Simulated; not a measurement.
## Al2Cu: the effect of functional

Al2Cu:

```
CELL_PARAMETERS angstrom
4.10518 0.00000 0.00000
0.00000 4.10518 0.00000
0.00000 0.00000 2.89131
ATOMIC_POSITIONS crystal
Cu 0.00000 0.00000 0.00000
Al 0.00000 0.50000 0.50000
Al 0.50000 0.00000 0.50000
```

The cell comes from a database or a generator and needn't be the stable form of this composition.

Alike in all runs:

* Program: an electronic-structure code
* Task: band structure
* Potentials or basis: all-electron LAPW, scalar-relativistic
* Basis error allowed: 0.002 eV/atom
* k mesh: 7 × 7 × 9
* Occupations: fermi-dirac, width 0.05 eV
* Spin: no spin polarisation

| functional | cutoff | pressure (GPa) |
| --- | --- | --- |
| PBEsol | 232 eV (chosen from the basis error) | -2.4 |
| LDA | 233 eV (chosen from the basis error) | ? |
| r2SCAN | 232 eV (chosen from the basis error) | -2.1 |

Question: What does the run with functional LDA give?

Answer: Pressure -5.1 GPa.

Wall-clock times with 3 atoms in the input: LDA band structure, 8 s; PBEsol band structure, 8.5 s; r2SCAN band structure, 9.7 s. They ran on 2 threads of Arm Neoverse V2. Each time covers all that its run computed. The hosts were shared, and the program was a development build.
